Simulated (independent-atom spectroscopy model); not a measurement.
K₂NbCuS₄: calculated X-ray and electron spectroscopy data

Density 2.843 g/cm³ (from a cell in the Crystallography Open Database); formula mass 363 g/mol; mass fractions K 21.5 %, Nb 25.6 %, Cu 17.5 %, S 35.3 %.

**Photoelectron survey.** Peak areas are calculated for a homogeneous solid (computed cross sections, dipole angular factors, TPP-2M paths, tabulated binding energies of the elements, no chemical shifts). The TPP-2M gap parameter is set to 0, which shortens the paths if the solid is an insulator. Listed are full shells bound by more than 14 eV, with kinetic energy above 150 eV and area above 1 % of the strongest (a doublet is listed only if both partners pass the cuts on binding and kinetic energy, and then whole if its stronger partner passes 1 %); Auger lines and the 2s levels of N, O and F are left out, and shallow levels are bands in real solids.

Conditions: photon energy 1486.7 eV, 54.7° between source and analyser.

Peaks as binding energy (eV) (assignment, relative intensity): 18.3 (K 3p, 9.2), 30.8 (Nb 4p3/2, 9.6), 32.6 (Nb 4p1/2, 5.0), 34.8 (K 3s, 7.2), 56.4 (Nb 4s, 5.0), 75.1 (Cu 3p3/2, 20.1), 77.3 (Cu 3p1/2, 10.4), 122.5 (Cu 3s, 11.5), 162.5 (S 2p3/2, 51.4), 163.6 (S 2p1/2, 26.3), 202.3 (Nb 3d5/2, 54.8), 205.0 (Nb 3d3/2, 37.7), 230.9 (S 2s, 64.8), 294.6 (K 2p3/2, 56.2), 297.3 (K 2p1/2, 28.8), 360.6 (Nb 3p3/2, 57.4), 376.1 (Nb 3p1/2, 29.1), 378.6 (K 2s, 47.2), 466.6 (Nb 3s, 21.6), 932.7 (Cu 2p3/2, 100.0), 952.3 (Cu 2p1/2, 50.3), 1096.7 (Cu 2s, 26.2).

**Electron mean free paths.** Calculated: TPP-2M for λ, Dirac partial waves of free atoms for elastic scattering, and the effective attenuation length L = λ(1 − 0.738 ω), ω being the single-scattering albedo. The TPP-2M gap parameter is set to 0, which shortens the paths if the solid is an insulator. Both formulas are extrapolated above 2 keV.

TPP-2M valence count per formula unit: 42; free-electron plasmon energy 16.5 eV.

| energy (eV) | inelastic λ (nm) | elastic (nm) | transport (nm) | albedo | attenuation length (nm) |
| --- | --- | --- | --- | --- | --- |
| 100 | 0.525 | 0.433 | 1.05 | 0.334 | 0.395 |
| 200 | 0.747 | 0.633 | 1.80 | 0.293 | 0.585 |
| 663 | 1.70 | 1.23 | 6.73 | 0.201 | 1.44 |
| 700 | 1.77 | 1.27 | 7.20 | 0.197 | 1.51 |
| 1000 | 2.32 | 1.57 | 11.5 | 0.168 | 2.03 |
| 1400 | 3.02 | 1.94 | 18.4 | 0.141 | 2.71 |
| 6540 | 10.8 | 5.74 | 193 | 0.053 | 10.3 |
| 8000 | 12.8 | 6.70 | 267 | 0.046 | 12.3 |

**Photon attenuation.** Mixture-rule values, computed from tabulated elemental coefficients (Elam et al. 2002): photoabsorption, coherent and incoherent scattering.

```
hν (keV)  μ/ρ (cm²/g)  half-value layer (mm)  photo (%)  coherent (%)  incoherent (%)
   17.48        20.04                  0.122       96.3           3.2             0.6
    27.8        12.57                  0.194       96.4           2.6             1.0
      30        10.22                  0.239       95.8           2.9             1.3
      40        4.664                  0.523       93.0           4.0             2.9
      50        2.552                  0.955       89.5           5.1             5.4
    50.8        2.446                  0.997       89.1           5.2             5.7
   59.54        1.609                   1.52       85.4           6.0             8.6
     100       0.4675                   5.21       63.3           8.3            28.4
     150       0.2291                   10.6       38.5           8.1            53.4
     172       0.1913                   12.7       30.6           7.5            61.9
```

**X-ray optical constants.** With n = 1 − δ + iβ, δ and β are computed by summing Henke factors over the formula unit; they are rough near edges. The attenuation length counts photoabsorption alone, and no critical angle is given where β exceeds 0.3 δ.

```
hν (eV)          δ          β  attenuation length (μm)  critical angle (°)
  91.84  1.996e-02  7.141e-03                    0.150                   –
    352  2.561e-03  2.300e-03                    0.122                   –
  524.9  1.628e-03  7.807e-04                    0.241                   –
 1253.6  3.253e-04  6.609e-05                     1.19                1.46
   1740  1.687e-04  2.057e-05                     2.76                1.05
   5460  1.891e-05  1.626e-06                     11.1               0.352
 6403.8  1.375e-05  8.967e-07                     17.2               0.300
  14700  2.592e-06  6.079e-08                      110               0.130
  21300  1.232e-06  3.362e-08                      138              0.0899
```

The total electron density is 0.811 per Å³.
